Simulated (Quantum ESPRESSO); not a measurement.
Runs of Quantum ESPRESSO 7.5 on NaTiO2. Symmetry: R-3m, No. 166, trigonal system. Conventional cell: a = 3.013 Å, b = 3.013 Å, c = 16.197 Å, α = 90.00°, β = 90.00°, γ = 120.00°. Around Ti (site symmetry -3m) lie 6 O at 2.07 Å. Na (site symmetry -3m) has 6 O at 2.35 Å as nearest neighbours. Around O (site symmetry 3m) lie 3 Ti at 2.07 Å and 3 Na at 2.35 Å. The cell comes from a database or a generator and needn't be the stable form of this composition.

| task | level | U | cell | k mesh | smearing | hubbard projectors | mixing beta | dos occupations | gap on the mesh (eV) | pressure (GPa) | largest force (eV/Å) |
| --- | --- | --- | --- | --- | --- | --- | --- | --- | --- | --- | --- |
| projected density of states | PBEsol+U | Ti d U = 3 eV | as given | 8 × 8 × 8 | fermi-dirac 0.05 eV | ortho-atomic | 0.3 | tetrahedra_opt | none | -1.2 | 0.03 |
| phonons | PBEsol | - | relaxed | 7 × 7 × 7 | gaussian 0.136 eV | - | 0.5 | - | none | 0.0 | - |
| projected density of states | PBEsol | - | as given | 8 × 8 × 8 | fermi-dirac 0.05 eV | ortho-atomic | 0.5 | tetrahedra_opt | none | (c) | 0.04 |
| projected density of states | PBEsol+U | Ti d U = 6 eV | as given | 8 × 8 × 8 | fermi-dirac 0.05 eV | ortho-atomic | 0.3 | tetrahedra_opt | none | (b) | 0.14 |
| projected density of states | PBEsol+U | Ti d U = 5 eV | as given | 8 × 8 × 8 | fermi-dirac 0.05 eV | ortho-atomic | 0.3 | tetrahedra_opt | none | (a) | 0.09 |

Alike in all rows: potentials or basis GBRV 1.5 PBEsol; no spin polarisation; cutoff (eV) 612.

Question: Fill in the values left out.

Answer: (a) 0.3; (b) 1.4; (c) -3.4.

Caveats: an odd number of electrons without spin polarisation forces a metal; a magnetic or distorted state may lie lower; U without spin polarisation on a metal has little footing (some runs); semilocal functionals often make such compounds metallic where correlation or magnetic order opens a gap, which also shifts bond lengths (some runs).

A k mesh can miss the band edges.

A gap of «none» marks a metal or a gap under the smearing width.

Not every run made on this cell is shown here.

Time and hardware: 5 timed runs behind this took 2.2 to 48 min of wall time each (median 2.9 min), on 1 to 2 threads or MPI ranks of Arm Neoverse V1 or Arm Neoverse V2. For example: PBEsol phonon run, 48 min on one thread. The hosts were shared with other jobs.
